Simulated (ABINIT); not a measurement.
GaAs:

```
CELL_PARAMETERS angstrom
3.99359 0.00000 0.00000
-1.99680 3.45855 0.00000
0.00000 0.00000 6.58611
ATOMIC_POSITIONS crystal
As 0.66667 0.33333 0.87402
As 0.33333 0.66667 0.37402
Ga 0.66667 0.33333 0.49998
Ga 0.33333 0.66667 0.99998
```

Measurements of this composition are mostly on another form, of space group No. 216.

Base run:

- Program: ABINIT 10.8.3 (patched build)
- Functional: PBE
- Potentials or basis: JTH PAW PBE v2.0
- Cutoff: 463 eV
- k mesh: 8 × 8 × 4
- Occupations: fermi-dirac, width 0.05 eV
- Spin: no spin polarisation

Its results: band gap on the k mesh 0.46 eV, direct; pressure 2.7 GPa; largest force 0.017 eV/Å.

Question: The run is repeated on the same cell with these changes: functional from PBE to PBEsol. What comes out?

Answer: Band gap on the k mesh 0.39 eV, direct; pressure -0.3 GPa; largest force 0.010 eV/Å.

PBEsol binds more tightly than PBE, so the same cell stands under less pressure.

Caveats: the PAW data sets were made with another functional, which shifts forces and pressure a little (some runs).

Wall times with 4 atoms in the input: PBE single point, 75 s; PBEsol band structure, 3.6 min. They ran on one thread of Arm Neoverse V2. Launch command: `abinit run.abi > log 2>&1`. The times give a sense of scale, and aren't a controlled comparison. The hosts were shared, so the times are rough.
